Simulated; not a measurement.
Crystal: Pa.

```
Pa
1.0
    -1.96250    1.96250    1.61900
     1.96250   -1.96250    1.61900
     1.96250    1.96250   -1.61900
Pa
1
Direct
  0.00000 0.00000 0.00000
```

Base run:

```yaml
Program: an electronic-structure code
Functional: r2SCAN
Potentials_or_basis: built-in PAW
Cutoff: 500 eV
Density_cutoff: 2000 eV
k_mesh: 8 × 8 × 8
Occupations: fermi-dirac, width 0.05 eV
Spin: no spin polarisation
```

Its results: band gap on the k mesh none (metal or under the smearing width); pressure -2.0 GPa.

Question: The run is repeated on the same cell with these changes: spin from no spin polarisation to spin-orbit coupling, no magnetisation; potential files from those of the base run to others of the same set. What comes out?

Answer: Band gap on the k mesh none (metal or under the smearing width); pressure -1.3 GPa.

Caveats: the magnetic or orbital state may not be the lowest; the PAW data sets come from PBE, with cores solved anew for the run's functional, which leaves a small shift of forces and pressure; spin-orbit coupling is left out, which moves the levels of the heavy elements (some runs).

Not every run made on this cell is shown here.

Wall-clock times: r2SCAN band structure, 4.9 s; r2SCAN band structure with spin-orbit coupling, 21 s. They ran on 2 threads of Arm Neoverse V2. This isn't a like-for-like benchmark. The hosts were shared with other jobs. The program was a development build.
